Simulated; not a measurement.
**YF3 with an F vacancy: gradients before and after relaxing the atoms**

Start: a supercell of YF3 (space group Pnma) built from a computed structure from the Materials Project (it need not be an observed phase), with all atoms left at the host's positions.

Space group Cm (No. 8); a = 8.7108, b = 13.7124, c = 7.7316 Å, β = 124.29°.

| site | Wyckoff | site symmetry | x | y | z |
| --- | --- | --- | --- | --- | --- |
| Y1 | 4b | 1 | 0.2779 | 0.2500 | 0.3692 |
| Y3 | 2a | m | 0.4088 | 0.5000 | 0.1308 |
| Y4 | 2a | m | 0.9088 | 0.5000 | 0.1308 |
| Y5 | 4b | 1 | 0.3412 | 0.2500 | 0.8692 |
| Y7 | 2a | m | 0.4721 | 0.5000 | 0.6308 |
| Y8 | 2a | m | 0.9721 | 0.5000 | 0.6308 |
| F9 | 4b | 1 | 0.2329 | 0.0935 | 0.8345 |
| F10 | 4b | 1 | 0.2329 | 0.5935 | 0.8345 |
| F11 | 4b | 1 | 0.3985 | 0.1565 | 0.6655 |
| F12 | 4b | 1 | 0.8985 | 0.1565 | 0.6655 |
| F13 | 4b | 1 | 0.3515 | 0.4065 | 0.3345 |
| F14 | 4b | 1 | 0.8515 | 0.4065 | 0.3345 |
| F15 | 4b | 1 | 0.0171 | 0.3435 | 0.1655 |
| F16 | 4b | 1 | 0.5171 | 0.3435 | 0.1655 |
| F17 | 2a | m | 0.1571 | 0.5000 | 0.4782 |
| F18 | 4b | 1 | 0.1789 | 0.7500 | 0.0218 |
| F20 | 2a | m | 0.0711 | 0.5000 | 0.9782 |
| F21 | 2a | m | 0.0711 | 0.0000 | 0.9782 |
| F22 | 4b | 1 | 0.0929 | 0.2500 | 0.5218 |

One atom of each set is listed; the run and its k-mesh use a cell of 31 atoms with edges of 8.12, 7.73, 9.37 Å.

The numbers come from a DFT calculation (PBE, plane waves and PAW, scalar-relativistic, 420 eV cutoff, Γ-centred 3×3×3 k-points, Fermi–Dirac smearing 0.01 eV, cell charge +1).

The largest force at the start is 2.3 eV/Å. Relaxing the ions at fixed cell moves them by 0.279 Å at most (atom 13, F) and 0.111 Å rms.

```tsv
site	moved (Å)	first shell before	first shell after	V_zz before (10²¹ V/m²)	η before
Y1	0.023	9 F at 2.29–2.48 Å	9 F at 2.26–2.53 Å	6.10	0.70
Y3	0.101	8 F at 2.29–2.48 Å	8 F at 2.27–2.33 Å	15.34	0.10
Y5	0.050	9 F at 2.29–2.48 Å	9 F at 2.27–2.49 Å	6.07	0.60
Y7	0.230	8 F at 2.29–2.31 Å	8 F at 2.21–2.30 Å	13.68	0.19
Y8	0.128	8 F at 2.29–2.48 Å	8 F at 2.22–2.36 Å	14.98	0.14
F10	0.059	3 Y at 2.29–2.30 Å	3 Y at 2.22–2.34 Å	-6.02	0.35
F13	0.279	3 Y at 2.29–2.30 Å	3 Y at 2.27–2.41 Å	-4.75	0.94
F17	0.050	3 Y at 2.30–2.48 Å	3 Y at 2.21–2.34 Å	-6.21	0.42
F21	0.078	3 Y at 2.30–2.48 Å	3 Y at 2.23–2.46 Å	-6.16	0.43
F22	0.071	3 Y at 2.30–2.48 Å	3 Y at 2.26–2.53 Å	-5.22	0.44
```

Question: How do the gradients change?

Answer: 

```json
{"site": "Y1", "V_zz after": "-6.10", "η after": "0.99", "change of V_zz": "–"}
{"site": "Y3", "V_zz after": "11.26", "η after": "0.38", "change of V_zz": "-4.08"}
{"site": "Y5", "V_zz after": "6.04", "η after": "0.71", "change of V_zz": "-0.03"}
{"site": "Y7", "V_zz after": "9.61", "η after": "0.43", "change of V_zz": "-4.07"}
{"site": "Y8", "V_zz after": "10.80", "η after": "0.33", "change of V_zz": "-4.18"}
{"site": "F10", "V_zz after": "-4.71", "η after": "0.64", "change of V_zz": "+1.31"}
{"site": "F13", "V_zz after": "-4.58", "η after": "0.38", "change of V_zz": "+0.17"}
{"site": "F17", "V_zz after": "-5.37", "η after": "0.17", "change of V_zz": "+0.84"}
{"site": "F21", "V_zz after": "-5.43", "η after": "0.57", "change of V_zz": "+0.73"}
{"site": "F22", "V_zz after": "-5.76", "η after": "0.37", "change of V_zz": "-0.54"}
```

The largest change of V_zz along a kept axis is on Y8, from 14.98 to 10.80. In per cent, |V_zz| changes by -30 to 0 on Y, -22 to +10 on F (all sites that start above 0.5, bar those whose gradient vanishes or changes sign or whose main axis turns by over 40°). Where |V_zz| stays above 0.1 and the axes keep their order, η moves most on F13, from 0.94 to 0.38. On Y3 V_xx and V_yy change places (or their axes turn by over 50°), so the two values of η hide a larger change. On Y1 the largest principal value lies along another axis in the second run, so the two V_zz can't be compared directly. The table leaves out 9 of the 19 sites, with |V_zz| up to 6.45; their tensors move by 1.22 at most along any direction. The statements above cover all sites. The host's own positions weren't relaxed first, so part of the change far from the defect can be the host's relaxation.

The defect repeats with the cell of 31 atoms, so it feels its images: sites between two images don't show the values beside a lone defect, and zeros or small values of η there can come from the images' arrangement. F and Y carry a gradient in the pure host already, so the values there aren't the defect's effect alone. A uniform background compensates the cell's charge. Without spin–orbit coupling (the program notes it for Y) the gradients can shift by some per cent, and by up to a factor of two, as the program warns.
Before: The cell keeps the host's lattice, where the PBE pressure is 5 GPa (in a charged cell this depends on the convention for the mean potential). The neighbours have not yet relaxed around the defect (largest force 2.3 eV/Å), so a real crystal will differ.
After: The cell keeps the host's lattice, where the PBE pressure is 6 GPa (in a charged cell this depends on the convention for the mean potential).

Time and hardware: of two timed runs behind this (inputs of 31 atoms), the shorter took 2.1 min of wall time and the longer 5.6 min, on one thread of Intel Xeon Platinum 8259CL (Skylake/Cascade Lake). Launch command: `dft run input.yaml --threads 1 --pin off --max-ram 3072MiB --backend cpu --events-out ev --progress --plain --runs-dir out`. The machines were shared, so the times are rough. The program was a development build.
